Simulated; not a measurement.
A plane-wave DFT run (scalar-relativistic PAW potentials unless the input names others): input and command.

```yaml
crystal:
  lattice:
    - [-5.1053779179, 0.0, 0.0]
    - [-2.5526889589, -4.4213869728, 0.0]
    - [-0.2552688959, 0.4421386973, 11.170093674]
  atoms:
    - { symbol: Si, position: [0.4208333333, 0.5791666667, 0.7916666667] }
    - { symbol: Si, position: [0.4708333333, 0.5291666667, 0.2916666667] }
    - { symbol: Si, position: [0.9041666667, 0.5958333333, 0.9583333333] }
    - { symbol: Si, position: [0.9541666667, 0.5458333333, 0.4583333333] }
    - { symbol: Si, position: [0.4375, 1.0625, 0.625] }
    - { symbol: Si, position: [0.4875, 1.0125, 0.125] }
    - { symbol: O, position: [0.2038530365, 0.2121863698, 0.0416666667] }
    - { symbol: O, position: [0.1538530365, 0.2621863698, 0.5416666667] }
    - { symbol: O, position: [0.7044802968, 0.5035394063, 0.875] }
    - { symbol: O, position: [0.7544802968, 0.4535394063, 0.375] }
    - { symbol: O, position: [0.345206073, 0.8628136302, 0.7083333333] }
    - { symbol: O, position: [0.395206073, 0.8128136302, 0.2083333333] }
    - { symbol: O, position: [0.7878136302, 0.7961469635, 0.0416666667] }
    - { symbol: O, position: [0.7378136302, 0.8461469635, 0.5416666667] }
    - { symbol: O, position: [0.1205197032, 0.6714605937, 0.875] }
    - { symbol: O, position: [0.1705197032, 0.6214605937, 0.375] }
    - { symbol: O, position: [0.5131272603, 0.2788530365, 0.7083333333] }
    - { symbol: O, position: [0.5631272603, 0.2288530365, 0.2083333333] }
basis:
  ecutwfc: 420
kpoints:
  mp_grid: { grid: [6, 6, 2] }
hamiltonian:
  xc: pbe
scf:
  occupations: { method: tetrahedron }
output:
  forces: true
  eigenvalues: true
  stress: true
```

```bash
dft run input.yaml --threads 2 --pin off --max-ram 5120MiB --backend cpu --events-out ev --progress --plain --runs-dir out
```

Abridged log:
```
Warning: output.forces, output.stress, relax.cell or npt_langevin: where a Kohn–Sham band that disperses or a degenerate level is filled in part under the method tetrahedron, the forces or the stress that this run publishes need not agree with its energy (scf.occupations.method in the input reference, under Limitations); prefer a smearing scheme for the forces or the stress
Basis set: ecut = 420 eV, 4951 PW (Γ), exchange–correlation on 72×72×150 points (8 copies of the dense FFT grid, shifted against one another)
Bands: 67, of which v1, the nominal top of the filled ones, is band 48 counted from 1 (47 counted from 0)
Symmetry: 1 space group operations
k-points: 40 of 72 (time reversal used)
SCF iter   1: F=—  HF=-10638.749159 eV  |F-HF|=—  |Δ(HF+E_count)|=         —  Δρ=2.37e-3  dr2=1.03e-2  ethr=1.77e-3  ⟨swp⟩=7.9  Hψ=14089  notcnv=0  defer=105
SCF iter   2: F=—  HF=-10638.751697 eV  |F-HF|=—  |Δ(HF+E_count)|=   2.54e-3  Δρ=1.01e-3  dr2=1.60e-3  ethr=1.07e-5  ⟨swp⟩=3.1  Hψ=4949  notcnv=0  defer=557
SCF iter   3: F=—  HF=-10638.752803 eV  |F-HF|=—  |Δ(HF+E_count)|=   1.11e-3  Δρ=3.95e-4  dr2=4.00e-4  ethr=1.67e-6  ⟨swp⟩=3.0  Hψ=4002  notcnv=0  defer=557
SCF iter   4: F=—  HF=-10638.752987 eV  |F-HF|=—  |Δ(HF+E_count)|=   1.84e-4  Δρ=1.11e-4  dr2=3.09e-5  ethr=4.17e-7  ⟨swp⟩=3.1  Hψ=4453  notcnv=0  defer=557
SCF iter   5: F=—  HF=-10638.752711 eV  |F-HF|=—  |Δ(HF+E_count)|=   2.76e-4  Δρ=7.40e-5  dr2=1.14e-5  ethr=3.22e-8  ⟨swp⟩=3.0  Hψ=4089  notcnv=0  defer=557
SCF iter   6: F=—  HF=-10638.752711 eV  |F-HF|=—  |Δ(HF+E_count)|=   2.55e-7  Δρ=1.49e-5  dr2=5.23e-7  ethr=1.19e-8  ⟨swp⟩=3.0  Hψ=3973  notcnv=0  defer=557
SCF iter   7: F=-10638.752711 eV  HF=-10638.752711 eV  |F-HF|=3.13e-9  |Δ(HF+E_count)|=   5.15e-7  Δρ=6.79e-6  dr2=9.28e-8  ethr=1.04e-10  ⟨swp⟩=10.3  Hψ=13558  notcnv=0
SCF 1 converged in 7 iterations: F = -10638.752711 eV  dr2 = 9.28e-8
SCF converged after 7 iterations
Stability not checked: this state was not tested for a lower state beside it, because cold or Methfessel-Paxton smearing, or corrected tetrahedra, fill the levels in a way that the test cannot read (fill_not_monotonic; see scf.lower_state_search)
Free energy (F): -10638.752711 eV
Harris-Foulkes:  -10638.752711 eV  (|F-HF|=3.13e-9)
Internal energy: -10638.752711 eV  (E = F + TS)
E sigma→0 (E₀):  -10638.752711 eV
Fermi energy:    2.133896 eV
--- Forces (eV/Å), atoms counted from 1 ---
  atom   1  Si     0.44046914    -0.06567675    -0.08791777
  atom   2  Si     0.01513442     0.21481322    -0.04350494
  atom   3  Si    -4.11797942    25.28696731   -23.82186412
  atom   4  Si     0.01633696     0.00598143    -0.05994226
  atom   5  Si    -0.02100404    -0.01590096    -0.05054482
  atom   6  Si     2.16468314    -3.05617409     0.59262609
  atom   7  O      0.45461905    -1.73131738    -1.36067523
  atom   8  O     -0.00959070     0.01644765     0.03261852
  atom   9  O     -0.44870559     0.12934982     0.57891506
  atom  10  O     -0.03215983    -0.01943801     0.05681190
  atom  11  O     -0.03248609     0.05990284     0.05239978
  atom  12  O     -0.29274556     0.31816525    -0.05768914
  atom  13  O      2.45649802   -21.71228473    24.55824866
  atom  14  O      0.00651819    -0.01159191     0.02788612
  atom  15  O     -0.22239059     0.39498666    -0.59848198
  atom  16  O      0.00203281    -0.02257205     0.00643038
  atom  17  O     -0.06949731     0.01354696     0.01382021
  atom  18  O     -0.30971632     0.19470805     0.16079223
--- Stress (GPa, compression-positive) ---
       -0.433036      -0.301024       3.290020
       -0.301036       9.566430     -16.512526
        3.290030     -16.512529      14.639442
  P = ⅓ Tr σ = 7.9243 GPa (79.243 kbar)
```

Apart from outputs and empty bands, the input differs from a reference run on usual settings in scf.occupations.width: 0.05 → not typed; scf.occupations.method: "gaussian" → "tetrahedron"; kpoints.mp_grid.grid: [5, 5, 2] → [6, 6, 2]. The reference, at the same geometry (not necessarily relaxed), gave pressure 7.92 GPa, largest force 34.984 eV/Å, gap on the mesh 4.90 eV. This run converged in 7 SCF iterations (reference: 7) with an energy at zero smearing within 0.01 meV/atom of the reference's, pressure 7.92 GPa, largest force 34.984 eV/Å, gap on the mesh 4.89 eV.

The run took 20 s on 2 threads of AMD EPYC 7B13 (Zen 3) (shared host), peak memory 0.82 GiB.